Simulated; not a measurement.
Wanted: the native input for a run.

```
Task                  : relaxation of cell and atoms
Functional            : r2SCAN
Potentials or basis   : built-in PAW
Cutoff                : 500 eV (not typed: the program's choice for these potentials)
k mesh                : 6 × 6 × 6
Occupations           : fermi-dirac, width 0.05 eV
Spin                  : no spin polarisation
Target pressure       : 30 GPa
Target pressure (GPa) : 30
```

Crystal: ZrPbO3.

```
Pb Zr O
1.0
     4.20893    0.00000    0.00000
     0.00000    4.20893    0.00000
     0.00000    0.00000    4.20893
Pb Zr O
1 1 3
Direct
  0.50000 0.50000 0.50000
  0.00000 0.00000 0.00000
  0.00000 0.50000 0.00000
  0.00000 0.00000 0.50000
  0.50000 0.00000 0.00000
```

The cell is a database's computed one.

One way to write it, as run:

input.yaml

```yaml
crystal:
  lattice:
    - [4.208933, 0.0, 0.0]
    - [0.0, 4.208933, 0.0]
    - [0.0, 0.0, 4.208933]
  atoms:
    - { symbol: Pb, position: [0.5, 0.5, 0.5] }
    - { symbol: Zr, position: [0.0, 0.0, 0.0] }
    - { symbol: O, position: [0.0, 0.5, 0.0] }
    - { symbol: O, position: [0.0, 0.0, 0.5] }
    - { symbol: O, position: [0.5, 0.0, 0.0] }
hamiltonian:
  xc: r2scan
  pseudopotentials: { kind: paw }
kpoints:
  mp_grid: { grid: [6, 6, 6] }
scf:
  occupations: { method: fermi_dirac, width: 0.05 }
output:
  forces: true
  stress: true
  eigenvalues: true
relax:
  f_tol: 0.01
  max_steps: 40
  cell: { stress_tol: 0.05, p_target: 30.0 }
```

Potentials or basis: built-in PAW.

The run is started by

```bash
$ dft run input.yaml --threads 2 --pin off --max-ram 5632MiB --backend cpu --events-out ev --progress --plain --runs-dir out
```

It gave:

- Relaxed volume: 12.61 Å³/atom
- Relaxed cell: a = 3.980 Å, b = 3.980 Å, c = 3.980 Å, α = 90.00°, β = 90.00°, γ = 90.00°
- Space group after relaxing (to 0.05 Å): Pm-3m (No. 221)
- Energy change on relaxing (the enthalpy is what falls): +139.2 meV/atom
- Ionic steps: 5
- Pressure after relaxing: 30.0 GPa
- Band gap on the k mesh: 2.92 eV, direct

Caveat: the volume moved by over 15 %; the plane-wave basis is chosen anew once the cell has moved, so the energies of steps on either side of that aren't comparable; spin-orbit coupling is left out, which as a rule narrows the gap of such compounds by several tenths of an eV; the PAW data sets come from PBE, with cores solved anew for the run's functional, which leaves a small shift of forces and pressure.

Wall time 9.5 s on 2 threads of Intel(R) Xeon(R) 6975P-C (Granite Rapids) (shared host), peak memory 0.57 GiB.
